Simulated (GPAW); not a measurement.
**TiPd: single point with RPBE**

The system is TiPd.

```
Pd Ti
1.0
     3.18000    0.00000    0.00000
     0.00000    3.18000    0.00000
     0.00000    0.00000    3.18000
Pd Ti
1 1
Direct
  0.00000 0.00000 0.00000
  0.50000 0.50000 0.50000
```

- Program: GPAW 26.7.0
- Task: single point
- Functional: RPBE
- Potentials or basis: the program's PAW data sets (release 1.2.1) made for this functional
- Cutoff: 600 eV
- Basis: pw
- k mesh: 8 × 8 × 8
- Occupations: gaussian, width 0.02 eV
- Spin: no spin polarisation

```
Pressure               : 3.2 GPa
Band gap on the k mesh : none (metal or under the smearing width)
```

Levels at points of the mesh, in eV from the Fermi level:
| k point | band 10 | band 11 | band 12 | band 13 | band 14 | band 15 | band 16 | band 17 | band 18 | band 19 |
| --- | --- | --- | --- | --- | --- | --- | --- | --- | --- | --- |
| (0.00, 0.00, 0.00) | -5.02 | -2.93 | -2.93 | -2.93 | 0.50 | 0.50 | 2.14 | 2.14 | 2.14 | 8.09 |
| (0.50, 0.00, 0.00) | -3.38 | -3.23 | -3.23 | -2.55 | -0.78 | -0.49 | 0.42 | 0.42 | 1.55 | 2.92 |
| (0.50, 0.50, 0.00) | -3.85 | -3.85 | -1.88 | -0.66 | 0.53 | 0.53 | 0.92 | 2.17 | 2.17 | 2.30 |
| (0.50, 0.50, 0.50) | -4.27 | -1.84 | -1.84 | -1.60 | -1.60 | -1.60 | 2.36 | 2.36 | 6.95 | 8.20 |

It took 27 s on 1 thread of Arm Neoverse V1, on a shared host, peak memory 0.15 GiB.
